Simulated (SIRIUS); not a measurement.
# BaO (Fm-3m) in SIRIUS: notebook

The runs below take BaO through band structure, with LDA, PBEsol.

All numbers are computed with SIRIUS 7.12.0; they aren't measurements. Logs are shortened: lines on timing, memory, paths and dates and some standing lists are left out, and cuts for length are marked. The log counts tension as positive stress, the text compression.

## Step 1: The crystal as given

Symmetry: Fm-3m, No. 225, cubic system. The conventional cell has a = 5.500 Å, b = 5.500 Å, c = 5.500 Å, α = 90.00°, β = 90.00°, γ = 90.00°. Ba (site symmetry m-3m) has 6 O at 2.75 Å as nearest neighbours. O (site symmetry m-3m) is surrounded by 6 Ba at 2.75 Å.

## Step 2: Band structure, LDA

Contents of sirius.json:

```json
{
  "control": {
    "processing_unit": "cpu",
    "verbosity": 2,
    "num_bands_to_print": 15,
    "print_forces": true,
    "print_stress": true
  },
  "parameters": {
    "electronic_structure_method": "pseudopotential",
    "xc_functionals": ["XC_LDA_X", "XC_LDA_C_PW"],
    "gk_cutoff": 9.2,
    "pw_cutoff": 18.4,
    "ngridk": [4, 4, 4],
    "shiftk": [0, 0, 0],
    "smearing": "fermi_dirac",
    "smearing_width": 0.0018374661,
    "num_bands": 15,
    "num_mag_dims": 0,
    "num_dft_iter": 100,
    "energy_tol": 1e-08,
    "density_tol": 1e-06
  },
  "iterative_solver": {
    "type": "davidson",
    "min_tolerance": 1e-10
  },
  "mixer": {
    "type": "anderson",
    "beta": 0.7,
    "max_history": 8
  },
  "settings": {
    "tol_ne": 1e-10,
    "pseudo_grid_cutoff": 6.5
  },
  "unit_cell": {
    "lattice_vectors": [
      [0.0, 5.196746842721, 5.196746842721],
      [5.196746842721, 0.0, 5.196746842721],
      [5.196746842721, 5.196746842721, 0.0]
    ],
    "atom_coordinate_units": "lattice",
    "atom_types": ["Ba", "O"],
    "atom_files": {
      "Ba": "Ba.json",
      "O": "O.json"
    },
    "atoms": {
      "Ba": [
        [0.0, 0.0, 0.0]
      ],
      "O": [
        [0.5, 0.5, 0.5]
      ]
    }
  }
}
```

Contents of bands_input.json:

```json
{
  "control": {
    "processing_unit": "cpu",
    "verbosity": 1,
    "num_bands_to_print": 15,
    "print_forces": true,
    "print_stress": true
  },
  "parameters": {
    "electronic_structure_method": "pseudopotential",
    "xc_functionals": ["XC_LDA_X", "XC_LDA_C_PW"],
    "gk_cutoff": 9.2,
    "pw_cutoff": 18.4,
    "ngridk": [4, 4, 4],
    "shiftk": [0, 0, 0],
    "smearing": "fermi_dirac",
    "smearing_width": 0.0018374661,
    "num_bands": 15,
    "num_mag_dims": 0,
    "num_dft_iter": 100,
    "energy_tol": 1e-08,
    "density_tol": 1e-06
  },
  "iterative_solver": {
    "type": "davidson",
    "min_tolerance": 1e-10,
    "energy_tolerance": 1e-09,
    "num_steps": 60
  },
  "mixer": {
    "type": "anderson",
    "beta": 0.7,
    "max_history": 8
  },
  "settings": {
    "tol_ne": 1e-10,
    "pseudo_grid_cutoff": 6.5
  },
  "unit_cell": {
    "lattice_vectors": [
      [0.0, 5.196746842721, 5.196746842721],
      [5.196746842721, 0.0, 5.196746842721],
      [5.196746842721, 5.196746842721, 0.0]
    ],
    "atom_coordinate_units": "lattice",
    "atom_types": ["Ba", "O"],
    "atom_files": {
      "Ba": "Ba.json",
      "O": "O.json"
    },
    "atoms": {
      "Ba": [
        [0.0, 0.0, 0.0]
      ],
      "O": [
        [0.5, 0.5, 0.5]
      ]
    }
  },
  "kpoints_rel": {
    "G": [0.0, 0.0, 0.0],
    "X": [0.5, 0.0, 0.5],
    "W": [0.5, 0.25, 0.75],
    "K": [0.375, 0.375, 0.75],
    "L": [0.5, 0.5, 0.5],
    "U": [0.625, 0.25, 0.625]
  },
  "kpoints_path": ["G", "X", "W", "K", "G", "L", "U"]
}
```

Potentials or basis: PseudoDojo 0.4.1 PBE standard (scalar relativistic).

Command:

```
> upf_to_json Ba.upf
> upf_to_json O.upf
> OMP_NUM_THREADS=4 sirius.scf --input=sirius.json --output=out.json --task=0
> OMP_NUM_THREADS=4 sirius.scf --input=bands_input.json --task=2
```

The log of the run:

```text
[info] SIRIUS version : 7.12.0
[info] number of MPI ranks           : 1
[info] MPI grid                      : 1 1
[info] maximum number of OMP threads : 4
[fft] FFT context for density and potential
[fft] =====================================
[fft]   comm size                             : 1
[fft]   plane wave cutoff                     : 18.4
[fft]   grid size                             : 48 48 48   total : 110592
[fft]   grid limits                           : -23 24   -23 24   -23 24
[fft]   number of G-vectors within the cutoff : 14802
[fft]   local number of G-vectors             : 14802
[fft]   number of G-shells                    : 805
[fft] FFT context for coarse grid
[fft] =====================================
[fft]   comm size                             : 1
[fft]   plane wave cutoff                     : 18.4
[fft]   grid size                             : 48 48 48   total : 110592
[fft]   grid limits                           : -23 24   -23 24   -23 24
[fft]   number of G-vectors within the cutoff : 14802
[fft]   local number of G-vectors             : 14802
[fft]   number of G-shells                    : 805
[unit cell] lattice vectors
[unit cell]   a1 :       0.0000000000      5.1967468427      5.1967468427
[unit cell]   a2 :       5.1967468427      0.0000000000      5.1967468427
[unit cell]   a3 :       5.1967468427      5.1967468427      0.0000000000
[unit cell] reciprocal lattice vectors
[unit cell]   b1 :      -0.6045306321      0.6045306321      0.6045306321
[unit cell]   b2 :       0.6045306321     -0.6045306321      0.6045306321
[unit cell]   b3 :       0.6045306321      0.6045306321     -0.6045306321
[unit cell] unit cell volume :       280.68853788 [a.u.^3]
[unit cell] 1/sqrt(omega)    :         0.05968809
[unit cell] MT volume        :         0.00000000 ( 0.00%)
[unit cell] IT volume        :       280.68853788 (100.00%)
[unit cell] number of atom types : 2
[unit cell] type id : 0 symbol : Ba mt_radius :  19.570000 num_atoms : 1
[unit cell] type id : 1 symbol :  O mt_radius :   9.350000 num_atoms : 1
[unit cell] total number of atoms : 2
[unit cell] number of symmetry classes : 2
[unit cell] number of PAW atoms : 0
[unit cell] atom id  type id  class id             position                      vector_field
[unit cell] ------------------------------------------------------------------------------------------
[unit cell]      0        0        0      0.00000   0.00000   0.00000      0.00000   0.00000   0.00000
[unit cell]      1        1        1      0.50000   0.50000   0.50000      0.00000   0.00000   0.00000
[unit cell] atom id         position (Cartesian, a.u.)
[unit cell] ---------------------------------------------
[unit cell]      0       0.000000    0.000000    0.000000
[unit cell]      1       5.196747    5.196747    5.196747
[unit cell] class id : 0 atom id : 0
[unit cell] class id : 1 atom id : 1
[unit cell] minimum bond length:     5.196747
[unit cell] total number of pseudo wave-functions: 9
[sym] space group number   : 225
[sym] international symbol : Fm-3m
[sym] Hall symbol          : -F 4 2 3
[sym] space group transformation matrix :
[sym]   0.0000  0.5000  0.5000
[sym]   0.5000  0.0000  0.5000
[sym]   0.5000  0.5000  0.0000
[sym] space group origin shift :
[sym]   0.0000  0.0000  0.0000
[sym] number of space group operations  : 48
[sym] number of magnetic group operations : 48
[sym] metric tensor error: 0.0000e+00
[sym] rotation matrix error: 0.0000e+00
[sym] symmetry operations
[... list of symmetry operations ...]
[atom type] label          : Ba
[atom type] --------------------------------------------------------------------------------
[atom type] symbol         : Ba
[atom type] name           :
[atom type] zn             : 10
[... 185 lines left out ...]
[diagonalize] iterative solver tolerance (occupied, empty): 0.0025 0.0025
[diagonalize] average number of iterations: 3.375
[... levels, occupations and energy terms ...]
[find] Total energy                   :     -44.60364399 (Ha),     -89.20728798 (Ry)
[find] Free energy (E-TS)             :     -44.60364399 (Ha),     -89.20728798 (Ry)
[find] band gap (eV)                  :       1.99160796
[find] Efermi                         :       0.34534550
[find] iteration : 2, RMS (target) : 5.6446e-02 (1.0000e-06) , energy difference (target) : -2.6775e-01 (1.0000e-08)
[find] | SCF iteration   3 out of 100|
[diagonalize] iterative solver tolerance (occupied, empty): 0.00125 0.00125
[diagonalize] average number of iterations: 1
[find] Total energy                   :     -44.60166558 (Ha),     -89.20333116 (Ry)
[find] Free energy (E-TS)             :     -44.60166558 (Ha),     -89.20333116 (Ry)
[find] band gap (eV)                  :       1.94334434
[find] Efermi                         :       0.34609868
[find] iteration : 3, RMS (target) : 4.9614e-02 (1.0000e-06) , energy difference (target) : 1.9784e-03 (1.0000e-08)
[find] | SCF iteration   4 out of 100|
[diagonalize] iterative solver tolerance (occupied, empty): 0.000625 0.000625
[diagonalize] average number of iterations: 1.125
[find] Total energy                   :     -44.60294658 (Ha),     -89.20589316 (Ry)
[... 84 lines left out ...]
[find] | SCF iteration  15 out of 100|
[diagonalize] iterative solver tolerance (occupied, empty): 2.60261e-07 2.60261e-07
[diagonalize] average number of iterations: 4.25
[find] Total energy                   :     -44.60235177 (Ha),     -89.20470355 (Ry)
[find] Free energy (E-TS)             :     -44.60235177 (Ha),     -89.20470355 (Ry)
[find] band gap (eV)                  :       1.70619247
[find] Efermi                         :       0.35106570
[find] iteration : 15, RMS (target) : 4.0943e-06 (1.0000e-06) , energy difference (target) : -1.7081e-11 (1.0000e-08)
[find] bands are converged : true
[find] iterative solver converged : false
[find] +------------------------------+
[find] | SCF iteration  16 out of 100|
[find] +------------------------------+
[diagonalize] iterative solver tolerance (occupied, empty): 1.3013e-07 1.3013e-07
[diagonalize] average number of iterations: 1.5
[diagonalize] Lowest band energies
[diagonalize] ik:    0   -0.623156   -0.232700   -0.053353   -0.053353   -0.053353    0.301777    0.301777    0.301777    0.443353    0.486756    0.486756    0.486756    0.573957    0.573957    0.655936
[diagonalize] ik:    1   -0.617820   -0.247394   -0.058776   -0.055794   -0.055794    0.264987    0.278058    0.278058    0.476749    0.527323    0.527323    0.528090    0.627080    0.627080    0.772260
[diagonalize] ik:    2   -0.612157   -0.262258   -0.063437   -0.058117   -0.058117    0.239028    0.258873    0.258873    0.496851    0.582930    0.582930    0.611154    0.713002    0.713002    0.784166
[diagonalize] ik:    3   -0.616219   -0.244543   -0.065903   -0.065903   -0.065103    0.264536    0.303017    0.303017    0.419991    0.507278    0.571629    0.571629    0.604440    0.646530    0.805211
[diagonalize] ik:    4   -0.610745   -0.252049   -0.089045   -0.070245   -0.068361    0.276496    0.284876    0.288772    0.444988    0.551086    0.595969    0.615571    0.684090    0.722755    0.781693
[diagonalize] ik:    5   -0.612436   -0.254330   -0.082572   -0.062306   -0.058473    0.253218    0.263928    0.302729    0.487069    0.526395    0.559905    0.585151    0.676130    0.732035    0.767557
[diagonalize] ik:    6   -0.609286   -0.240549   -0.114551   -0.077557   -0.077557    0.310892    0.310892    0.319668    0.382370    0.538193    0.649859    0.656597    0.684188    0.684188    0.814130
[diagonalize] ik:    7   -0.609043   -0.248344   -0.097417   -0.097417   -0.056427    0.264508    0.310810    0.310810    0.481991    0.481991    0.571913    0.682701    0.685131    0.749230    0.795470
[find] Charges and magnetic moments
[find] --------------------------------------------------------------------------------
[find] total charge          : 16.000000
[find] Energy
[find] --------------------------------------------------------------------------------
[find] valence_eval_sum               :      -0.46180271
[find] <rho|V^{XC}>                   :      -9.90957529
[find] <rho|E^{XC}>                   :     -10.76307938
[find] <mag|B^{XC}>                   :       0.00000000
[find] <rho|V^{H}>                    :      13.99895624
[find] one-electron contribution      :      -4.55118365 (Ha),      -9.10236730 (Ry)
[find] hartree contribution           :       6.99947812
[find] xc contribution                :     -10.76307938
[find] ewald contribution             :     -36.28756658
[find] PAW contribution               :       0.00000000
[find] smearing (-TS)                 :      -0.00000000
[find] SCF correction                 :      -0.00000028
[find] Total energy                   :     -44.60235177 (Ha),     -89.20470355 (Ry)
[find] Free energy (E-TS)             :     -44.60235177 (Ha),     -89.20470355 (Ry)
[find] band gap (eV)                  :       1.70621221
[find] Efermi                         :       0.35106259
[find] iteration : 16, RMS (target) : 2.6694e-07 (1.0000e-06) , energy difference (target) : -2.0862e-11 (1.0000e-08)
[find] bands are converged : true
[find] iterative solver converged : false
[find] converged after 17 SCF iterations!
[find] Charges and magnetic moments
[find] --------------------------------------------------------------------------------
[find] total charge          : 16.000000
[find] Energy
[find] --------------------------------------------------------------------------------
[find] valence_eval_sum               :      -0.46180271
[find] <rho|V^{XC}>                   :      -9.90957529
[find] <rho|E^{XC}>                   :     -10.76307938
[find] <mag|B^{XC}>                   :       0.00000000
[find] <rho|V^{H}>                    :      13.99895624
[find] one-electron contribution      :      -4.55118365 (Ha),      -9.10236730 (Ry)
[find] hartree contribution           :       6.99947812
[find] xc contribution                :     -10.76307938
[find] ewald contribution             :     -36.28756658
[find] PAW contribution               :       0.00000000
[find] smearing (-TS)                 :      -0.00000000
[find] SCF correction                 :      -0.00000028
[find] Total energy                   :     -44.60235177 (Ha),     -89.20470355 (Ry)
[find] Free energy (E-TS)             :     -44.60235177 (Ha),     -89.20470355 (Ry)
[find] band gap (eV)                  :       1.70621221
[find] Efermi                         :       0.35106259
[ground_state] === stress tensor components [kbar] ===
[ground_state] === stress_kin ===
[ground_state] -12168.208441    0.000000   -0.000000
[ground_state]     0.000000-12168.208441    0.000000
[ground_state]    -0.000000    0.000000-12168.208441
[ground_state] === stress_har ===
[ground_state] -2445.554428    0.000000   -0.000000
[ground_state]     0.000000-2445.554428    0.000000
[ground_state]    -0.000000    0.000000-2445.554428
[ground_state] === stress_ewald ===
[ground_state] 12678.547977    0.000000   -0.000000
[ground_state]     0.00000012678.547977    0.000000
[ground_state]    -0.000000    0.00000012678.547977
[ground_state] === stress_vloc ===
[ground_state]  2239.857922    0.000000   -0.000000
[ground_state]     0.000000 2239.857922    0.000000
[ground_state]    -0.000000    0.000000 2239.857922
[ground_state] === stress_xc ===
[ground_state]  -894.619859    0.000000    0.000000
[ground_state]     0.000000 -894.619859    0.000000
[ground_state]     0.000000    0.000000 -894.619859
[ground_state] === stress_core ===
[ground_state]  3904.858165    0.000000    0.000000
[ground_state]     0.000000 3904.858165    0.000000
[ground_state]     0.000000    0.000000 3904.858165
[ground_state] === stress_nonloc ===
[ground_state] -3300.157970    0.000000    0.000000
[ground_state]     0.000000-3300.157970   -0.000000
[ground_state]     0.000000   -0.000000-3300.157970
[ground_state] === stress_us_nl ===
[ground_state] -3300.157970    0.000000    0.000000
[ground_state]     0.000000-3300.157970   -0.000000
[ground_state]     0.000000   -0.000000-3300.157970
[ground_state] === stress_total ===
[ground_state]    14.723365    0.000000   -0.000000
[ground_state]     0.000000   14.723365    0.000000
[ground_state]    -0.000000    0.000000   14.723365
[ground_state] ==== total Forces in Ha/bohr =====
[ground_state] atom:    0, force:       0.0000000      0.0000000      0.0000000
[... 14 lines left out ...]
[ground_state] atom:    0, force:       0.0000000      0.0000000      0.0000000
[ground_state] atom:    1, force:       0.0000000      0.0000000      0.0000000
[~DFT_ground_state] local op. applied: 4465
[~DFT_ground_state] evp. work count: 1235.1
[~DFT_ground_state] number of iterative solver steps: 272
```

It took 20 s on 4 threads of Intel Xeon 6975P-C (Granite Rapids), shared host; peak memory 0.69 GiB.

Results:

```yaml
Free_energy: -1213.6918 eV
Pressure: -1.5 GPa
Band_gap_on_the_k_mesh: 1.71 eV, direct
Band_gap_along_the_path: 1.71 eV, direct
```

Levels at the corners of the path, in eV from the valence-band top:
```
point  band 6  band 7  band 8  band 9  band 10  band 11
    Γ   -0.49   -0.49   -0.49    3.37     4.55     4.55
    X   -0.24   -0.24    0.00    1.71     5.95     8.98
    W   -1.50   -0.24   -0.24    4.42     4.42     6.86
    K   -1.06   -0.86   -0.16    3.20     6.44     7.02
    Γ   -0.49   -0.49   -0.49    3.37     4.55     4.55
    L   -2.19   -1.65   -1.65    4.82     7.16     7.16
    U   -1.06   -0.86   -0.16    3.20     6.44     7.02
```

Caveat: the k mesh is coarse (spacing up to 0.49 Å⁻¹), so the values aren't converged; this release of the barium file is off; the potentials were made for another functional, which shifts forces and pressure; spin-orbit coupling is left out, which moves the levels of the heavy elements.

## Step 3: Band structure, PBEsol

Changes to sirius.json since step 2:

```diff
@@ -10,3 +10,3 @@
     "electronic_structure_method": "pseudopotential",
-    "xc_functionals": ["XC_LDA_X", "XC_LDA_C_PW"],
+    "xc_functionals": ["XC_GGA_X_PBE_SOL", "XC_GGA_C_PBE_SOL"],
     "gk_cutoff": 9.2,
@@ -38,6 +38,7 @@
     "lattice_vectors": [
-      [0.0, 5.196746842721, 5.196746842721],
-      [5.196746842721, 0.0, 5.196746842721],
-      [5.196746842721, 5.196746842721, 0.0]
+      [0.0, 0.707106781187, 0.707106781187],
+      [0.707106781187, 0.0, 0.707106781187],
+      [0.707106781187, 0.707106781187, 0.0]
     ],
+    "lattice_vectors_scale": 7.3493098652,
     "atom_coordinate_units": "lattice",
```

Changes to bands_input.json since step 2:

```diff
@@ -10,3 +10,3 @@
     "electronic_structure_method": "pseudopotential",
-    "xc_functionals": ["XC_LDA_X", "XC_LDA_C_PW"],
+    "xc_functionals": ["XC_GGA_X_PBE_SOL", "XC_GGA_C_PBE_SOL"],
     "gk_cutoff": 9.2,
@@ -40,6 +40,7 @@
     "lattice_vectors": [
-      [0.0, 5.196746842721, 5.196746842721],
-      [5.196746842721, 0.0, 5.196746842721],
-      [5.196746842721, 5.196746842721, 0.0]
+      [0.0, 0.707106781187, 0.707106781187],
+      [0.707106781187, 0.0, 0.707106781187],
+      [0.707106781187, 0.707106781187, 0.0]
     ],
+    "lattice_vectors_scale": 7.3493098652,
     "atom_coordinate_units": "lattice",
```

Potentials or basis: PseudoDojo 0.4.1 PBE standard (scalar relativistic).

Command:

```
> upf_to_json Ba.upf
> upf_to_json O.upf
> OMP_NUM_THREADS=4 sirius.scf --input=sirius.json --output=out.json --task=0
> OMP_NUM_THREADS=4 sirius.scf --input=bands_input.json --task=2
```

Wall time 19 s (4 threads of Intel Xeon 6975P-C (Granite Rapids), shared host); peak memory 0.7 GiB.

The run converged. Its results:

```
Free energy             : -1214.0060 eV
Pressure                : 0.5 GPa
Band gap on the k mesh  : 1.79 eV, direct
Band gap along the path : 1.79 eV, direct
```

Levels at the corners of the path, in eV from the valence-band top:
| point | band 6 | band 7 | band 8 | band 9 | band 10 | band 11 |
| --- | --- | --- | --- | --- | --- | --- |
| Γ | -0.46 | -0.46 | -0.46 | 3.46 | 4.61 | 4.61 |
| X | -0.23 | -0.23 | 0.00 | 1.79 | 6.00 | 9.00 |
| W | -1.46 | -0.23 | -0.23 | 4.48 | 4.48 | 6.90 |
| K | -1.03 | -0.83 | -0.16 | 3.27 | 6.48 | 7.06 |
| Γ | -0.46 | -0.46 | -0.46 | 3.46 | 4.61 | 4.61 |
| L | -2.14 | -1.61 | -1.61 | 4.87 | 7.20 | 7.20 |
| U | -1.03 | -0.83 | -0.16 | 3.27 | 6.48 | 7.06 |

Caveat: the k mesh is coarse (spacing up to 0.49 Å⁻¹), so the values aren't converged; this release of the barium file is off; the potentials were made for another functional, which shifts forces and pressure; spin-orbit coupling is left out, which moves the levels of the heavy elements.
